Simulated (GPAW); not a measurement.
Runs of GPAW 26.7.0 on Te2Mo. The structure is hexagonal, space group P6_3/mmc (No. 194). Conventional cell: a = 3.518 Å, b = 3.518 Å, c = 13.974 Å, α = 90.00°, β = 90.00°, γ = 120.00°. Te (site symmetry 3m) is surrounded by 3 Mo at 2.72 Å. Mo (site symmetry -6m2) is surrounded by 6 Te at 2.72 Å. 

| task | level | potentials or basis | cell | k mesh | cutoff (eV) | smearing | ranks | maxiter | convergence | eigensolver | optimizer | gap on the mesh (eV) | pressure (GPa) | relaxed volume (Å³/atom) | largest force (eV/Å) |
| --- | --- | --- | --- | --- | --- | --- | --- | --- | --- | --- | --- | --- | --- | --- | --- |
| single point | PBEsol | PAW data sets generated in the run's folder for this functional, pw | atoms moved at random, drawn with an rms of 0.05 Å | 9 × 9 × 2 | 600 | fermi-dirac 0.05 eV | 4 | 150 | - | - | - | 0.72 | -0.8 | - | 1.29 |
| single point | PBE | GPAW PAW data sets (gpaw-data 1.2.1), pw | as given | 7 × 7 × 2 | 450 | fermi-dirac 0.05 eV | - | 120 | default | - | - | 0.83 | 2.1 | - | 0.11 |
| relaxation of cell and atoms | TPSS+D3 | GPAW PAW data sets (gpaw-data 1.2.1), pw | relaxed | 5 × 5 × 2 | 600 | fermi-dirac 0.05 eV | - | 150 | - | davidson | BFGS | (a) | 0.0 | 23.39 | - |
| dielectric tensor | PBE | GPAW PAW data sets (gpaw-data 1.2.1), pw | as given | 7 × 7 × 2 | 450 | fermi-dirac 0.001 eV | - | 150 | - | - | - | 0.83 | - | - | - |
| relaxation of cell and atoms | PW91+D3(BJ) | PAW data sets generated in the run's folder for this functional, pw | relaxed | 5 × 5 × 2 | 600 | fermi-dirac 0.05 eV | - | 150 | - | - | FIRE | (b) | 0.1 | 24.65 | - |

Alike in all rows: no spin polarisation.

Estimate the missing entries.

(a) 0.50; (b) 0.64.

Caveats: spin-orbit coupling is left out, which moves the levels of the heavy elements; an odd mesh through Γ misses points on the zone boundary, where band edges often lie; this functional lacks dispersion, which binds the layers, so the pressure and a relaxed spacing across them are unreliable (some runs); the real-space grid changes only in steps as the cell moves (some runs); the cutoff is short for stress and forces, so pressures can be off by a GPa or more (some runs); the PAW data sets were made with another functional, which shifts forces and pressure a little (some runs); the long-wavelength limit can be off by several per cent where d states take part (some runs).

A k mesh can miss the band edges, and the runs leave out spin-orbit coupling on Mo, Te.

Timing: 5 timed runs behind this (inputs of 6 atoms) took 64 s to 24 min of wall time each (median 5.2 min), on 1 to 4 threads or MPI ranks of various AMD EPYC, Arm Neoverse and Intel Xeon processors. For example: PBE single point, 64 s on one thread; PBEsol single point, 1.7 min on 4 MPI ranks; PW91+D3(BJ) cell relaxation, 5.2 min on one thread; TPSS+D3 cell relaxation, 15 min on one thread. This isn't a like-for-like benchmark. The hosts were shared with other jobs.
